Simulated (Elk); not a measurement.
Two Elk runs on In₂Au. Computed with Elk 11.2.3 with local patches, DFT, LDA (von Barth-Hedin), all-electron APW+lo, Dirac cores, scalar-relativistic bands.

Command: `OMP_NUM_THREADS=1 elk` The run took 3.1 min on 1 thread of Intel(R) Xeon(R) 6975P-C (Granite Rapids), on a shared host, peak memory 0.25 GiB.

```
tasks
  0
  110
  115
  10

xctype
  5

rgkmax
  9

gmaxvr
  18

lmaxapw
  10

lmaxo
  8

lmaxi
  2

nrmtscf
  1.5

nempty
  12

epspot
  1e-07

epsengy
  0.0001

maxscl
  60

swidth
  0.008

stype
  3

lradstp
  4

mixtype
  1

hmaxvr
  6

tforce
  .false.

sppath
  './'

avec
  0.00000000000 6.06046918760 6.06046918760
  6.06046918760 0.00000000000 6.06046918760
  6.06046918760 6.06046918760 0.00000000000

atoms
  2
  'In.in'
  2
  0.250000000000 0.250000000000 0.250000000000   0.000 0.000 0.000
  0.750000000000 0.750000000000 0.750000000000   0.000 0.000 0.000
  'Au.in'
  1
  0.000000000000 0.000000000000 0.000000000000   0.000 0.000 0.000

ngridk
  9 9 9

wplot
  120 100 1
  -0.55 0.3
```

Muffin-tin radii in the species files: Au 2.03, In 1.89 bohr.

This run converged; total energy -30796.4709 Ha, charge error 0.0196 e; sphere charges In1 45.49, In2 45.49, Au3 75.71 e; gap none; In1 core levels 1s 27699.8, 2s 4143.8, 2p1/2 3866.3, 2p3/2 3655.7, 3s 782.5, 3p1/2 670.3, 3p3/2 632.3, 3d3/2 433.1, 3d5/2 425.3, 4s 115.2 eV below the Fermi level; 27 SCF iterations.

A second input differs as follows:

```diff
@@ -1,7 +1,4 @@
 tasks
-  0
-  110
-  115
-  10
+  21
 
 xctype
@@ -36,5 +33,5 @@
 
 maxscl
-  60
+  50
 
 swidth
@@ -77,7 +74,14 @@
   9 9 9
 
-wplot
-  120 100 1
-  -0.55 0.3
+plot1d
+  8 30
+  0.0000000000 0.0000000000 0.0000000000
+  0.5000000000 0.0000000000 0.5000000000
+  0.6250000000 0.2500000000 0.6250000000
+  0.3750000000 0.3750000000 0.7500000000
+  0.0000000000 0.0000000000 0.0000000000
+  0.5000000000 0.5000000000 0.5000000000
+  0.5000000000 0.2500000000 0.7500000000
+  0.5000000000 0.0000000000 0.5000000000
```

Q: What is wrong with it, and what happens?

A: The fault: a task that needs a ground state that wasn't run. The run refused before any iteration.
```
Error(readstate): error opening STATE.OUT
```
